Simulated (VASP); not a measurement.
**TaRu under changes of volume**

One of the cells (16.445 Å³/atom); the others are scaled copies at fixed shape and fractional positions:

```
Ta Ru
1.0
     1.66508   -2.35712    0.00000
     1.66508    2.35712    0.00000
     0.00000    0.00000    4.18999
Ta Ru
1 1
Direct
  0.50000 0.50000 0.50000
  0.00000 0.00000 0.00000
```

The cell comes from a database or a generator and needn't be the stable form of this composition.

| Property | Result |
| --- | --- |
| Program | VASP 6.6.1 |
| Functional | PBE |
| Potentials or basis | VASP PAW PBE potentials, release 64 (Ta_pv, Ru_pv) |
| Cutoff | 520 eV |
| k mesh | 10 × 10 × 7 |
| Occupations | fermi-dirac, width 0.05 eV |
| Spin | no spin polarisation |

```csv
volume (Å³/atom),energy over the lowest point (meV/atom),pressure (GPa)
15.155,?,?
15.477,14.74,10.2
15.800,0.00,4.6
16.445,1.80,-5.1
16.767,16.23,-9.2
17.090,38.45,-12.8
```

Q: What does the run at 15.155 Å³/atom give?

A: Energy over the lowest point 41.52 meV/atom; pressure 16.5 GPa.

Worked out: A Birch-Murnaghan fit of order 3 (a polynomial in V^(-2/3)) to the other rows has its minimum at 16.09 Å³/atom with B0 = V·E''(V) = 242 GPa and B' = 4.4 at fixed shape and positions, which overstates the stiffness. It gives 41.47 meV/atom at 15.155 Å³/atom, against the run's 41.52, and -dE/dV = 16.5 GPa, against 16.5.

Energies are extrapolated to zero smearing.

Timing: 6 timed runs behind this (PBE equation of state; inputs of 2 atoms) needed 44 to 57 s of wall time each (median 50 s), on one MPI rank of Intel Xeon Platinum 8488C (Sapphire Rapids). Launch command: `mpirun -np 1 vasp_std > vasp.out`. The hosts were shared, so the times are rough.
